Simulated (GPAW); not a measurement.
# GaSb (F-43m) in GPAW: settings compared, part 3 of 3

GPAW 26.7.0.

### Step 5. One-shot levels of the hybrid HSE06, PBE

run.py

```python
import numpy as np
from ase.dft.bandgap import bandgap
from ase.io import read, write
from ase.units import GPa
from gpaw import GPAW, PW
from gpaw.hybrids import NonSelfConsistentHybridXCCalculator
from gpaw.hybrids.energy import non_self_consistent_energy

atoms = read('GaSb.xyz')

calc = GPAW(mode=PW(500),
            xc='PBE',
            kpts={'size': (5, 5, 5), 'gamma': True},
            occupations={'name': 'fermi-dirac', 'width': 0.05},
            nbands=20,
            convergence={'density': 1e-05, 'energy': 1e-05, 'bands': 16, 'eigenstates': 1e-07},
            maxiter=150,
            txt='gpaw.txt')
atoms.calc = calc
energy = atoms.get_potential_energy()
forces = atoms.get_forces()
stress = atoms.get_stress()
calc.write('gs.gpw')
write('result.traj', atoms)
print(f'Energy: {energy:.6f} eV')
print('Forces (eV/A):')
print(forces.round(4))
print('Stress (GPa):', (stress / GPa).round(3))
print('Fermi level:', round(calc.get_fermi_level(), 4), 'eV')
print(f'Gap: {bandgap(calc)[0]:.4f} eV, direct: {bandgap(calc, direct=True)[0]:.4f} eV')

for xc in ['HSE06', 'HSE03', 'B3LYP']:
    e = non_self_consistent_energy(calc, xc).sum()
    print(f'{xc} energy on these orbitals: {e:.6f} eV')
    nsc = NonSelfConsistentHybridXCCalculator.from_dft_calculation(
        calc.dft, xc, log=f'levels-{xc}.txt')
    dft_skn, hyb_skn = nsc.calculate(calc.dft.ibzwfs, 0, 16)
    np.savetxt(f'levels-{xc}.dat', hyb_skn.reshape((-1, hyb_skn.shape[-1])), fmt='%.4f')
```

GaSb.xyz

```xyz
2
Lattice="0.0000000000 3.0590000000 3.0590000000 3.0590000000 0.0000000000 3.0590000000 3.0590000000 3.0590000000 0.0000000000" Properties=species:S:1:pos:R:3 pbc="T T T"
Sb     4.5885000000      4.5885000000      4.5885000000
Ga     0.0000000000      0.0000000000      0.0000000000
```

Potentials or basis: GPAW PAW data sets (gpaw-data 1.2.1), pw.

Started as:

```
$ OMP_NUM_THREADS=1 python run.py
```

gpaw.txt:

```text
__  _  _
 | _ |_)|_||  |
 |__||  | ||/\| - 26.7.0

Input parameters:
  mode=PW(ecut=500.0),
  convergence={'density': 1e-05, 'energy': 1e-05, 'bands': 16, 'eigenstates': 1e-07},
  kpts=MonkhorstPack(size=(5, 5, 5), gamma=True),
  maxiter=150,
  nbands=20,
  occupations=Occupations(name='fermi-dirac', width=0.05),
  xc=XC(name='PBE')

Diagonalizing LCAO Hamiltonian
Converting LCAO to pw mode

                     Sb

       Ga

Atoms  # Å, Bohr magnetons
|   | symbol |        x |        y |        z |    initial magnetic moments |
|---|--------|----------|----------|----------|-----------------------------|
| 0 |     Sb | 4.588500 | 4.588500 | 4.588500 | ( 0.0000,  0.0000,  0.0000) |
| 1 |     Ga | 0.000000 | 0.000000 | 0.000000 | ( 0.0000,  0.0000,  0.0000) |

Unit cell  # Å
| periodic |        x |        y |        z |  lengths |    angles |
|----------|----------|----------|----------|----------|-----------|
|      yes | 0.000000 | 3.059000 | 3.059000 | 4.326079 | 60.000000 |
|      yes | 3.059000 | 0.000000 | 3.059000 | 4.326079 | 60.000000 |
|      yes | 3.059000 | 3.059000 | 0.000000 | 4.326079 | 60.000000 |

Number of symmetries: 24
Symmetry operations  # r_c * U_cc + t_c -> r_c
|    | kind |            matrix            |
|----|------|------------------------------|
|  0 |  E   |  1, 0, 0,  0, 1, 0,  0, 0, 1 |
|  1 |  σ   |  1, 0, 0,  0, 0, 1,  0, 1, 0 |
|  2 |  σ   |  1, 0,-1,  0, 1,-1,  0, 0,-1 |
|  3 |  C3  |  1, 0,-1,  0, 0,-1,  0, 1,-1 |
|  4 |  C3  |  1,-1, 0,  0,-1, 1,  0,-1, 0 |
|  5 |  σ   |  1,-1, 0,  0,-1, 0,  0,-1, 1 |
|  6 |  σ   |  0, 1, 0,  1, 0, 0,  0, 0, 1 |
|  7 |  C3  |  0, 1, 0,  0, 0, 1,  1, 0, 0 |
[... 144 lines left out ...]
maximum number of iterations: 150

SCF iterations
|iter     | |      energy | eigst |  dens |
|---------|-|-------------|-------|-------|
|iter:   1| |   -7.583382 | +2.05 |       |
|iter:   2| |   -7.585194 | +0.85 | -1.28 |
|iter:   3| |   -7.565883 | -1.27 | -1.30 |
|iter:   4| |   -7.567899 | -2.90 | -1.84 |
|iter:   5| |   -7.568238 | -4.01 | -2.58 |
|iter:   6| |   -7.568373 | -4.74 | -2.96 |
|iter:   7| |   -7.568374c| -6.50 | -4.13 |
|iter:   8| |   -7.568374c| -7.40c| -4.57 |
|iter:   9| |   -7.568374c| -8.13c| -5.40c|

Converged in 9 steps
Energy contributions relative to reference atoms: (reference = -229166.229777)

Energy contributions:
  Kinetic:          12.620977
  Coulomb:         -10.985656
  Zero:              0.197712
  External:          0.000000
  Xc:               -9.400598
  Entropy:          -0.001619
  Spinorbit:         0.000000
  ----------------------------
  Free energy:      -7.569184
  Extrapolated:     -7.568374

dipole moment: (-11.043763, -11.043763, -11.043763)  # |e|*Ang

Fermi level: 4.979
Eigenvalues  # (at kpt = [0.000, 0.000, 0.000])
| band index |      eig [eV] | occ [0-2] |
|------------|---------------|-----------|
|          0 |       -23.833 |     2.000 |
|          1 |       -23.833 |     2.000 |
|          2 |       -23.833 |     2.000 |
|          3 |       -23.816 |     2.000 |
|          4 |       -23.816 |     2.000 |
|          5 |        -6.547 |     2.000 |
[... 9 lines left out ...]
|         15 |        13.613 |     0.000 |
|         16 |        14.433 |     0.000 |
|        ... |               |           |
|         19 |        17.225 |     0.000 |

Gap: 0.088 eV
Transition (v -> c):
  (s=0, k=0, n=8, [0.00, 0.00, 0.00]) -> (s=0, k=0, n=9, [0.00, 0.00, 0.00])
No difference between direct/indirect transitions

Forces  # eV/Ang
|        x |        y |       z |
|----------|----------|---------|
|  0.00000 |  0.00000 | 0.00000 |  # Sb   0
| -0.00000 | -0.00000 | 0.00000 |  # Ga   1

Stress tensor  # eV/Ang^3
|         x |         y |         z |
|-----------|-----------|-----------|
| -0.013723 |  0.000000 |  0.000000 |
|  0.000000 | -0.013723 | -0.000000 |
|  0.000000 | -0.000000 | -0.013723 |

# Writing to gs.gpw (mode='')
```

What came out:

| Item | Value |
| --- | --- |
| Free energy | -7.5692 eV |
| Pressure | 2.2 GPa |
| Band gap on the k mesh | 0.09 eV, direct |
| Band gap of the one-shot hybrid | 0.69 eV |
| Direct band gap of the one-shot hybrid | 0.69 eV |

Band gaps from one-shot exact exchange on these states (eV): hse06 0.69, hse03 0.68, b3lyp 0.66

Caveat: the k mesh is coarse; the cutoff is short for stress and forces, so pressures can be off by a GPa or more; energy and the plain gap are those of the semilocal run; the hybrids' values are one shot on its orbitals and mesh; spin-orbit coupling is left out, which moves the levels of the heavy elements; an odd mesh through Γ misses points on the zone boundary, where band edges often lie.

### Step 6. Band structure, optPBE-vdW, spin-orbit coupling, no magnetisation

run.py

```python
import numpy as np
from ase.dft.bandgap import bandgap
from ase.io import read, write
from gpaw import GPAW, PW
from gpaw.spinorbit import soc_eigenstates

atoms = read('GaSb.cif')

calc = GPAW(mode=PW(600),
            xc={'name': 'optPBE-vdW', 'backend': 'libvdwxc'},
            kpts={'size': (6, 6, 6), 'gamma': True},
            occupations={'name': 'fermi-dirac', 'width': 0.05},
            nbands=18,
            convergence={'density': 1e-05, 'energy': 1e-05},
            maxiter=150,
            txt='gpaw.txt')
atoms.calc = calc
energy = atoms.get_potential_energy()
forces = atoms.get_forces()
calc.write('gs.gpw')
write('result.traj', atoms)
print(f'Energy: {energy:.6f} eV')
print('Forces (eV/A):')
print(forces.round(4))
print('Fermi level:', round(calc.get_fermi_level(), 4), 'eV')
print(f'Gap: {bandgap(calc)[0]:.4f} eV, direct: {bandgap(calc, direct=True)[0]:.4f} eV')

path = atoms.cell.bandpath('GXWKGLUWLK,UX', npoints=60, eps=1e-4)
bs_calc = calc.fixed_density(kpts=path, symmetry='off', nbands=30,
                             convergence={'bands': 'CBM+6.0', 'eigenstates': 1e-6}, txt='bands.txt')
bs = bs_calc.band_structure()
bs.write('bs.json')
print(f'Gap on the path: {bandgap(bs_calc)[0]:.4f} eV')

soc = soc_eigenstates(bs_calc, theta=90, phi=0)
np.savetxt('soc_bands.dat', soc.eigenvalues(), fmt='%.4f')
mesh = soc_eigenstates('gs.gpw', theta=90, phi=0)
np.savetxt('soc_mesh.dat', mesh.eigenvalues(), fmt='%.4f')
print('Fermi level with spin-orbit coupling:', round(mesh.fermi_level, 4), 'eV')
```

GaSb.cif

```cif
data_GaSb
_cell_length_a 4.32607929
_cell_length_b 4.32607929
_cell_length_c 4.32607929
_cell_angle_alpha 60.00000000
_cell_angle_beta 60.00000000
_cell_angle_gamma 60.00000000
_space_group_name_H-M_alt 'P1'
_space_group_name_Hall 'P 1'
_space_group_IT_number 1
loop_
_space_group_symop_operation_xyz
'x,y,z'
loop_
_atom_site_label
_atom_site_type_symbol
_atom_site_symmetry_multiplicity
_atom_site_Wyckoff_symbol
_atom_site_fract_x
_atom_site_fract_y
_atom_site_fract_z
_atom_site_occupancy
Sb1 Sb 1 a 0.7500000000 0.7500000000 0.7500000000 1
Ga1 Ga 1 a 0.0000000000 0.0000000000 0.0000000000 1
```

Potentials or basis: GPAW PAW data sets (gpaw-data 1.2.1), pw.

Started as:

```
$ OMP_NUM_THREADS=1 python run.py
```

Results (log left out):

| Quantity | Value |
| --- | --- |
| Free energy | -44.7768 eV |
| Band gap along the path | none (metal or under the smearing width) |

Levels at the corners of the path, in eV from the Fermi level:
```
point  band 16  band 17  band 18  band 19  band 20  band 21
    Γ    -0.19     0.01     0.01     0.01     0.01     2.40
    X    -2.95    -2.67    -2.67     0.69     0.69     1.04
    W    -3.44    -3.33    -3.31     3.20     3.63     4.10
    K    -3.74    -2.44    -2.41     1.17     1.20     3.58
    Γ    -0.19     0.01     0.01     0.01     0.01     2.40
    L    -1.63    -1.18    -1.18     0.18     0.18     3.46
    U    -3.74    -2.44    -2.41     1.17     1.20     3.58
    W    -3.44    -3.33    -3.31     3.20     3.63     4.10
    L    -1.63    -1.18    -1.18     0.18     0.18     3.46
    K    -3.74    -2.44    -2.41     1.17     1.20     3.58
    U    -3.74    -2.44    -2.41     1.17     1.20     3.58
    X    -2.95    -2.67    -2.67     0.69     0.69     1.04
```

Caveat: spin-orbit coupling was added after a scalar SCF, so levels and gaps hold it while energy, forces, pressure and moments don't; this program's spin-orbit splittings come out too wide for heavy elements; the PAW data sets were made with another functional, which shifts forces and pressure a little; this crystal is a semiconductor, whose small gap the functional closes, so the metal is an error of the method.

### Step 7. Overview

```tsv
task	level	potentials or basis	spin	k mesh	cutoff (eV)	hybrids on these orbitals	oneshot functional	band path	band points	spin axis theta (degrees)	V0 of scaled cells (Å³/atom)	B0 (GPa)
equation of state	C09-vdW	GPAW PAW data sets (gpaw-data 1.2.1), pw	off	6 × 6 × 6	600	-	-	-	-	-	29.00	49
equation of state	SOGGA	PAW data sets generated in the run's folder for this functional, pw	off	6 × 6 × 6	600	-	-	-	-	-	28.53	51
equation of state	optPBE-vdW	GPAW PAW data sets (gpaw-data 1.2.1), pw	off	6 × 6 × 6	600	-	-	-	-	-	-	-
one-shot levels of the hybrid HSE06	PBE	GPAW PAW data sets (gpaw-data 1.2.1), pw	off	5 × 5 × 5	500	["HSE06", "HSE03", "B3LYP"]	HSE06	-	-	-	-	-
band structure	optPBE-vdW	GPAW PAW data sets (gpaw-data 1.2.1), pw	SOC, no magnetisation	6 × 6 × 6	600	-	-	GXWKGLUWLK,UX	60	90	-	-
```

Alike in all rows: cell as given; smearing fermi-dirac 0.05 eV.

Caveats: the PAW data sets were made with another functional, which shifts forces and pressure a little (some runs); the minimum lies near or beyond the end of the volumes run (some runs); the cutoff is short for stress and forces, so pressures can be off by a GPa or more (some runs); energy and the plain gap are those of the semilocal run (some runs); the hybrids' values are one shot on its orbitals and mesh (some runs); spin-orbit coupling is left out, which moves the levels of the heavy elements (some runs); an odd mesh through Γ misses points on the zone boundary, where band edges often lie (some runs).

Absolute energies hang on the potentials; compare differences alone.

### Step 8. Against experiment

Step 5. The gap isn't set beside the deposited one, since this odd mesh misses points on the zone boundary.

Step 6. Measured gap of GaSb: 0.811 eV (direct; 4.2 K; a printed reference work, data compilation). This calculation gives 0.00 eV (-0.81 eV). The value is that of optPBE-vdW, without temperature or zero-point motion.
